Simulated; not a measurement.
Input of a run:

input

```
crystal:
  lattice:
    - [3.85, 0.0, 0.0]
    - [-1.925, 3.3341978046, 0.0]
    - [0.0, 0.0, 5.2]
  atoms:
    - { symbol: Ca, position: [0.0, 0.0, 0.0] }
    - { symbol: Si, position: [0.6666666667, 0.3333333333, 0.6] }
    - { symbol: Si, position: [0.3333333333, 0.6666666667, 0.4] }
hamiltonian:
  xc: r2scan50
  pseudopotentials: { kind: paw }
kpoints:
  mp_grid: { grid: [4, 4, 3] }
scf:
  occupations: { method: fermi_dirac, width: 0.05 }
output:
  forces: true
  stress: true
  eigenvalues: true
  write_density: true
  write_potential: true
  elf: true
  volumetric_format: npy
```

Problem. Estimate the largest force.

Solution. 1.179 eV/Å.

Problem. Predict the pressure.

Solution. -2.2 GPa.

Problem. Estimate the band gap on the k mesh.

Solution. 2.34 eV, indirect (least direct gap 3.80 eV).

Forces in eV/Å, atoms in the order of the input:
```
Ca   0.000  0.000  0.000
Si   0.000  0.000 -1.179
Si   0.000  0.000  1.179
```

Caveat: the k mesh is coarse (spacing up to 0.47 Å⁻¹), so the values aren't converged, least of all with exact exchange; odd divisions of the mesh miss points on the zone boundary, where band edges often lie, so the gap on the mesh can be too wide; the PAW data sets come from PBE, with cores solved anew for the run's functional, which leaves a small shift of forces and pressure; forces of over 1 eV/Å show positions far from the minimum, so gaps and moduli don't describe the material at rest; the thresholds are loose for stress. A k mesh can miss the band edges.

Time and hardware: the r2SCAN50 single point behind this (3 atoms in its input) took 11 s (wall time) on one NVIDIA H100 GPU, with 2 threads of AMD EPYC 7R13 (Zen 3). The host was shared with other jobs. The program was a development build.
